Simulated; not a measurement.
## LiBeSb: do energies and stresses tell the same story?

Method: DFT PBE, scalar-relativistic, plane waves, PAW.

Settings: cutoff 420 eV, Γ-centred mesh 9×9×4 on the computed 6-atom cell, Gaussian smearing of 0.02 eV; no spin polarisation.

Relaxed cell: P6_3mc, a = 4.165 Å, b = 4.165 Å, c = 6.771 Å, α = 90.00°, β = 90.00°, γ = 120.00°, 6 atoms in the primitive cell. Whether it is the stable form of this composition wasn't checked.

Energies at zero smearing and pressures from the stress tensor, at volumes with shape and atoms relaxed:
```json
{"V (Å³/atom)": "14.915", "E − E(first) (meV/atom)": "0.00", "P (GPa)": "9.29"}
{"V (Å³/atom)": "15.423", "E − E(first) (meV/atom)": "-24.82", "P (GPa)": "6.43"}
{"V (Å³/atom)": "15.932", "E − E(first) (meV/atom)": "-41.21", "P (GPa)": "3.96"}
{"V (Å³/atom)": "16.440", "E − E(first) (meV/atom)": "-50.35", "P (GPa)": "1.85"}
{"V (Å³/atom)": "16.949", "E − E(first) (meV/atom)": "-53.26", "P (GPa)": "0.03"}
{"V (Å³/atom)": "17.457", "E − E(first) (meV/atom)": "-50.80", "P (GPa)": "-1.54"}
{"V (Å³/atom)": "17.965", "E − E(first) (meV/atom)": "-43.75", "P (GPa)": "-2.88"}
{"V (Å³/atom)": "18.643", "E − E(first) (meV/atom)": "-28.26", "P (GPa)": "-4.39"}
```

**Question.** Check P = −dE/dV between neighbouring volumes, and get the bulk modulus from the pressures alone.

**Answer.** With 1 eV/Å³ = 160.2 GPa:
| middle V (Å³/atom) | −ΔE/ΔV (GPa) | mean P (GPa) |
| --- | --- | --- |
| 15.169 | 7.822 | 7.858 |
| 15.677 | 5.164 | 5.195 |
| 16.186 | 2.880 | 2.907 |
| 16.694 | 0.917 | 0.940 |
| 17.203 | -0.775 | -0.756 |
| 17.711 | -2.222 | -2.212 |
| 18.304 | -3.661 | -3.635 |

The two differ by 0.04 GPa at most. The mean of two end pressures misses the average over a step by about ΔV² P″/12, up to 0.04 GPa here; with that taken off 0.01 GPa remains. Around V = 16.949 Å³/atom, the two neighbours give B = −V ΔP/ΔV = 16.949 × 3.39 / 1.017 = 56.5 GPa, against B0 = 56.0 GPa from the Birch–Murnaghan fit of the energies.

Wall times with 6 atoms in the input, where recorded: PBE cell relaxation, 26 s on one thread of Intel Xeon 6975P-C (Granite Rapids); PBE single point, 75 s on one thread of Intel Xeon 6975P-C (Granite Rapids); PBE fixed-volume relaxation (7 runs), 50 s to 1.7 min each on one thread (processor not recorded). Launch command: `dft run input.yaml --threads 1 --pin off --max-ram 2560MiB --backend cpu --events-out ev --progress --plain --runs-dir out`. Each time covers all that its run computed. Some hosts were shared, so the times are rough. The program was a development build.
